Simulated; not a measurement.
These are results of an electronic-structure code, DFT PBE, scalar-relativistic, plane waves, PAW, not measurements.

Settings: cutoff 420 eV, Γ-centred mesh 6×6×6 on the computed 3-atom cell, Gaussian smearing of 0.02 eV; no spin polarisation.

Structure with the computed forces (eV/Å) in the last three columns:

```xyz
3
Lattice="0.0000 3.7842 4.0111 4.0111 0.0000 4.0111 4.0111 3.7842 0.0000" Properties=species:S:1:pos:R:3:forces:R:3 pbc="T T T" pressure_GPa=-0.75
K     6.0166    5.5701    6.0166    0.0000    0.1700    0.0000
K     2.0055    1.7860    2.0055    0.0000    0.1700    0.0000
Pt    0.0000    0.2123    0.0000    0.0000   -0.3400    0.0000
```

Stress tensor (GPa, compression positive):

```
-1.02  0.00  0.00
 0.00 -0.21  0.00
 0.00  0.00 -1.02
```

Spin–orbit coupling is left out, which can shift energies with elements as heavy as these.

Run time: the PBE single point behind this (3 atoms in its input) took 9.8 s of wall time on one thread (processor not recorded). The program was a development build.
